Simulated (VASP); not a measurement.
Set up this calculation in VASP 6.6.1, as the native input.

```
Task                   : relaxation of cell and atoms
Functional             : LDA
Potentials or basis    : VASP PAW LDA potentials, release 64 (Mo_sv, Ir)
Cutoff                 : 600 eV
k mesh                 : 4 × 8 × 4
Occupations            : gaussian, width 0.1 eV
Spin                   : no spin polarisation
Dipole correction      : no
Further INCAR settings : ALGO = Normal; EDIFF = 1e-06; IBRION = 2; EDIFFG = -0.05; NSW = 100; ISIF = 3
```

The structure of MoIr lies in POSCAR:

```
MoIr
1.0
    4.4290000000      0.0000000000      0.0000000000
    0.0000000000      2.7520000000      0.0000000000
    0.0000000000      0.0000000000      4.8040000000
Mo Ir
2 2
Direct
    0.2500000000      0.0000000000      0.1670000000
    0.7500000000      0.0000000000      0.8330000000
    0.2500000000      0.5000000000      0.6670000000
    0.7500000000      0.5000000000      0.3330000000
```

These files were run (other wordings do the same):

INCAR

```
PREC = Accurate
ENCUT = 600
EDIFF = 1E-6
ISMEAR = 0
SIGMA = 0.1
LREAL = False
LASPH = True
NELM = 100
ALGO = Normal
ISIF = 3
LWAVE = False
LCHARG = False
IBRION = 2
NSW = 100
EDIFFG = -0.05
```

KPOINTS

```
Automatic mesh
0
Gamma
  4 8 4
```

Potentials or basis: VASP PAW LDA potentials, release 64 (Mo_sv, Ir).

Command:

```bash
$ cat potpaw_LDA.64/Mo_sv/POTCAR potpaw_LDA.64/Ir/POTCAR > POTCAR
$ mpirun -np 1 vasp_std > vasp.out
```

Results of the run:

```yaml
Relaxed_volume: 14.37 Å³/atom
Relaxed_cell: a = 4.391 Å, b = 2.741 Å, c = 4.777 Å, α = 90.00°, β = 90.00°, γ = 90.00°
Space_group_after_relaxing_to_0.05_Å: Pmma (No. 51)
Energy_gained_by_relaxing: 14.3 meV/atom
Ionic_steps: 8
Pressure_after_relaxing: -0.2 GPa
Largest_force_after_relaxing: 0.026 eV/Å
Band_gap_on_the_k_mesh: none (metal or under the smearing width)
```

Run time: 2.2 min on 1 thread of Intel(R) Xeon(R) 6975P-C (Granite Rapids), with other jobs on the host, peak memory 0.21 GiB.
